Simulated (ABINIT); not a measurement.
**SiC (Moissanite 3C): band structure with PBEsol**

**The experiment to reproduce.**

From “Insight into the structural, elastic and electronic properties of a new orthorhombic 6O-SiC polytype”, 2020, pmc:7200658, for a bulk crystal of SiC: band gap 2.4 eV (indirect).

The system is SiC (Moissanite 3C).

```
CELL_PARAMETERS angstrom
0.00000 2.17900 2.17900
2.17900 0.00000 2.17900
2.17900 2.17900 0.00000
ATOMIC_POSITIONS crystal
Si 0.00000 0.00000 0.00000
C 0.75000 0.75000 0.75000
```

```
Program             : ABINIT 10.8.3 (patched build)
Task                : band structure
Functional          : PBEsol
Potentials or basis : PseudoDojo NC SR PBEsol v0.4 stringent
Cutoff              : 1116 eV
k mesh              : 10 × 10 × 10
Occupations         : fermi-dirac, width 0.05 eV
Spin                : no spin polarisation
```

```yaml
Pressure: -0.1 GPa
Band_gap_on_the_k_mesh: 1.24 eV, indirect (least direct gap 4.46 eV)
Band_gap_along_the_path: 1.24 eV, indirect (least direct gap 4.46 eV)
Valence_electrons_inside_the_program's_atomic_spheres: Si 1.92; C 4.20
```

Levels at the corners of the path, in eV from the valence-band top:
```
point  band 1  band 2  band 3  band 4  band 5  band 6  band 7  band 8
    Γ  -15.43    0.00    0.00    0.00    6.17    7.24    7.24    7.24
    X  -10.37   -7.84   -3.22   -3.22    1.24    4.20   13.92   13.92
    W  -10.13   -7.05   -5.06   -4.75    5.12    9.36    9.41    9.65
    K  -10.36   -7.31   -5.62   -2.62    3.00    7.68   11.76   12.37
    Γ  -15.43    0.00    0.00    0.00    6.17    7.24    7.24    7.24
    L  -11.83   -8.61   -1.06   -1.06    5.36    7.14    7.14    9.92
    U  -10.36   -7.31   -5.62   -2.62    3.00    7.68   11.76   12.37
    W  -10.13   -7.05   -5.06   -4.75    5.12    9.36    9.41    9.65
    L  -11.83   -8.61   -1.06   -1.06    5.36    7.14    7.14    9.92
    K  -10.36   -7.31   -5.62   -2.62    3.00    7.68   11.76   12.37
```

It took 57 s on 1 thread of Arm Neoverse V2, with other jobs on the host, peak memory 0.11 GiB.

A measured gap of SiC is 2.4 eV (indirect; quoted in “Insight into the structural, elastic and electronic properties of a new orthorhombic 6O-SiC polytype”, 2020, pmc:7200658); the calculated 1.24 eV misses it by -1.16 eV. The value is that of PBEsol, without temperature or zero-point motion. Semilocal functionals fall short of measured gaps as a rule.
